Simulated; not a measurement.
LuN:

```
Lu N
1.0
     0.00000    2.38300    2.38300
     2.38300    0.00000    2.38300
     2.38300    2.38300    0.00000
Lu N
1 1
Direct
  0.00000 0.00000 0.00000
  0.50000 0.50000 0.50000
```

```yaml
Program: an electronic-structure code
Task: relaxation of cell and atoms
Functional: RPBE
Potentials_or_basis: built-in PAW
Cutoff: "420 eV (not typed: the program's choice for these potentials)"
k_mesh: 10 × 10 × 10
Occupations: fermi-dirac, width 0.05 eV
Spin: no spin polarisation
```

At the start: volume 13.53 Å³/atom.

Question: Where does the relaxation end?

Answer: It ends after 7 steps and the volume is 13.84 Å³/atom (+2.3 %); space group Fm-3m (No. 225, to 0.05 Å).

Step by step:
```csv
step,energy change (eV),largest force (eV/Å),volume (Å³)
1,0.0000,0.0000,27.06
2,-0.0023,0.0000,28.06
3,-0.0058,0.0000,27.69
4,-0.0058,0.0000,27.67
5,-0.0072,0.0000,27.67
6,-0.0072,0.0000,27.68
7,-0.0072,0.0000,27.68
```

Final structure:
```xyz
2
Lattice="0.0000 2.4010 2.4010 2.4010 0.0000 2.4010 2.4010 2.4010 0.0000" Properties=species:S:1:pos:R:3 pbc="T T T"
Lu    0.0000    0.0000    0.0000
N     2.4010    2.4010    2.4010
```

Caveat: the plane-wave basis is chosen anew once the cell has moved, so the energies of steps on either side of that aren't comparable; the pressure holds a Pulay correction of +0.3 GPa for the finite cutoff; the PAW data sets come from PBE, with cores solved anew for the run's functional, which leaves a small shift of forces and pressure.

Time and hardware: the RPBE cell relaxation behind this (2 atoms in its input) took 5.3 s of wall time on 2 threads of Intel Xeon Platinum 8488C (Sapphire Rapids), with a peak memory of 0.39 GiB. Command: `dft run input.yaml --threads 2 --pin off --max-ram 5632MiB --backend cpu --events-out ev --progress --plain --runs-dir out`. The host was shared, so the time is rough. The program was a development build.
